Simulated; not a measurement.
Input and command of a calculation (plane waves; scalar-relativistic PAW potentials unless the input names others):

```yaml
crystal:
  lattice:
    - [2.3885, -2.3885, 0.0]
    - [2.3885, 0.0, -2.3885]
    - [5.1749241, 4.57803795, 4.57803795]
  atoms:
    - { symbol: B, position: [0.65625139, 0.65625139, 0.1250333333] }
    - { symbol: B, position: [-0.06594861, -0.06594861, 0.7917] }
    - { symbol: B, position: [0.29515139, 0.29515139, 0.4583666667] }
    - { symbol: As, position: [0.59377639, 0.59377639, 0.8750333333] }
    - { symbol: As, position: [0.95487639, 0.95487639, 0.5417] }
    - { symbol: As, position: [0.31597639, 0.31597639, 0.2083666667] }
basis:
  ecutwfc: 420
  ecutrho_ratio: 8
kpoints:
  mp_grid: { grid: [9, 9, 4] }
hamiltonian:
  xc: lda
scf:
  occupations: { method: gaussian, width: 0.05 }
output:
  forces: true
  eigenvalues: true
  stress: true
```

```bash
dft run input.yaml --threads 2 --pin off --max-ram 5120MiB --backend cpu --events-out ev --progress --plain --runs-dir out
```

Abridged log:
```
Basis set: ecut = 420 eV, 1607 PW (Γ)
Bands: 33, of which v1, the nominal top of the filled ones, is band 27 counted from 1 (26 counted from 0)
Symmetry: 2 space group operations
k-points: 95 of 324 (time reversal used)
SCF iter   1: F=—  HF=-14770.294646 eV  |F-HF|=—  |Δ(HF+E_count)|=         —  Δρ=7.11e-3  dr2=4.13e-2  ethr=1.77e-3  ⟨swp⟩=6.0  Hψ=12740  notcnv=0
SCF iter   2: F=—  HF=-14770.281884 eV  |F-HF|=—  |Δ(HF+E_count)|=   1.28e-2  Δρ=2.93e-3  dr2=5.56e-3  ethr=7.64e-5  ⟨swp⟩=1.7  Hψ=4118  notcnv=0  defer=81
SCF iter   3: F=—  HF=-14770.279953 eV  |F-HF|=—  |Δ(HF+E_count)|=   1.93e-3  Δρ=6.71e-4  dr2=2.97e-4  ethr=1.03e-5  ⟨swp⟩=3.0  Hψ=5723  notcnv=0  defer=25
automatic band count: iteration 3 solves 32 bands in place of 33: the levels show a gap, and the empty bands left out lie too high to hold charge; the band table lists the bands solved (type scf.n_extra_bands for more)
SCF iter   4: F=—  HF=-14770.279857 eV  |F-HF|=—  |Δ(HF+E_count)|=   9.54e-5  Δρ=1.90e-4  dr2=2.09e-5  ethr=5.49e-7  ⟨swp⟩=2.0  Hψ=5557  notcnv=0  defer=25
SCF iter   5: F=—  HF=-14770.279842 eV  |F-HF|=—  |Δ(HF+E_count)|=   1.53e-5  Δρ=4.96e-5  dr2=1.65e-6  ethr=3.86e-8  ⟨swp⟩=2.4  Hψ=5494  notcnv=0  defer=25
SCF iter   6: F=-14770.279842 eV  HF=-14770.279842 eV  |F-HF|=7.62e-8  |Δ(HF+E_count)|=   1.43e-7  Δρ=9.42e-6  dr2=9.70e-8  ethr=1.85e-10  ⟨swp⟩=5.3  Hψ=13271  notcnv=0
SCF 1 converged in 6 iterations: F = -14770.279842 eV  dr2 = 9.70e-8
SCF converged after 6 iterations
Free energy (F): -14770.279842 eV
Harris-Foulkes:  -14770.279842 eV  (|F-HF|=7.62e-8)
Internal energy: -14770.279842 eV  (E = F + TS)
E sigma→0 (E₀):  -14770.279842 eV
Fermi energy:    11.583849 eV
--- Forces (eV/Å), atoms counted from 1 ---
  atom   1  B     -0.85093265     0.27093765     0.27093765
  atom   2  B     -0.12892858     0.00939453     0.00939453
  atom   3  B     -0.14034554     0.09631977     0.09631977
  atom   4  As     0.94996168    -0.34239149    -0.34239149
  atom   5  As     0.13402197    -0.09042702    -0.09042702
  atom   6  As     0.03620244     0.05618753     0.05618753
--- Stress (GPa, compression-positive) ---
      -10.749227      -1.265896      -1.265896
       -1.265896      -0.722861       3.333696
       -1.265896       3.333696      -0.722861
  P = ⅓ Tr σ = -4.0650 GPa (-40.650 kbar)
```

Apart from outputs and empty bands, the input differs from a reference run on usual settings in basis.ecutrho_ratio: not typed → 8. The reference, at the same geometry (not necessarily relaxed), gave pressure -4.06 GPa, largest force 1.066 eV/Å, gap on the mesh 0.65 eV. This run converged in 6 SCF iterations (reference: 6) with an energy at zero smearing within 0.01 meV/atom of the reference's, pressure -4.06 GPa, largest force 1.066 eV/Å, gap on the mesh 0.65 eV.

It took 20 s on 2 threads of Intel(R) Xeon(R) Processor @ 2.50GHz (Skylake/Cascade Lake), on a shared host, peak memory 0.5 GiB.